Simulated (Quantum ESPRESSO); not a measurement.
**HfS2: zone-centre phonons under several settings**

```
Hf S
1.0
     3.63966    0.00000    0.00000
    -1.81983    3.15204    0.00000
     0.00000    0.00000    6.05556
Hf S
1 2
Direct
  0.00000 0.00000 0.00000
  0.33333 0.66667 0.23605
  0.66667 0.33333 0.76395
```

The cell is a database's computed one.

All runs used Quantum ESPRESSO 7.5; k mesh 6 × 6 × 4, shifted; no spin polarisation; occupations smeared at first, fixed for the response.

| level | potentials | geometry | cutoff (eV) | volume (Å³/atom) | pressure (GPa) | lowest optical mode without the field (cm⁻¹) | highest optical mode without the field (cm⁻¹) | sum of the Born charges (e) |
| --- | --- | --- | --- | --- | --- | --- | --- | --- |
| LDA | PseudoDojo 0.4.1 SR LDA standard | relaxed cell | 789 | 20.68 | 0.0 | 146 | 334 | -0.34 |
| LDA | PseudoDojo 0.4.1 SR LDA standard | given cell, atoms relaxed | 789 | 23.16 | ? | ? | ? | ? |
| PBEsol | PseudoDojo 0.4.1 SR PBEsol standard | given cell, atoms relaxed | 789 | 23.16 | -1.3 | 140 | 315 | -0.25 |
| PBE | SSSP 1.3 efficiency PBE | relaxed cell | 816 | 25.73 | 0.0 | 135 | 314 | -0.22 |

Question: What stands in the row left open?

Answer: Pressure -3.0 GPa; lowest optical mode without the field 138 cm⁻¹; highest optical mode without the field 314 cm⁻¹; sum of the Born charges -0.26 e.

Caveats: the layers were relaxed without a dispersion term, so their spacing and the soft interlayer modes are unreliable (some runs); this functional lacks dispersion, which binds the layers, so the pressure and a relaxed spacing across them are unreliable (some runs); the cell is more than 3 GPa from zero pressure, which shifts response properties (some runs).

For the row left open. Caveat: the mesh is thin for the dielectric tensor, Born charges and intensities, which usually come out too large; the cell is more than 3 GPa from zero pressure, which shifts response properties; the Born charges break their sum rule by 0.26 e, a sign of too thin a mesh.

Wall times: PBEsol phonon run, 8.3 min on one thread of Intel Xeon Platinum 8488C (Sapphire Rapids); LDA phonon run (2 runs), 7.5 to 9.6 min each on one thread of AMD EPYC 7R13 (Zen 3); PBE phonon run, 18 min on one thread of Intel Xeon Platinum 8488C (Sapphire Rapids). The times give a sense of scale, and aren't a controlled comparison. The hosts were shared with other jobs.
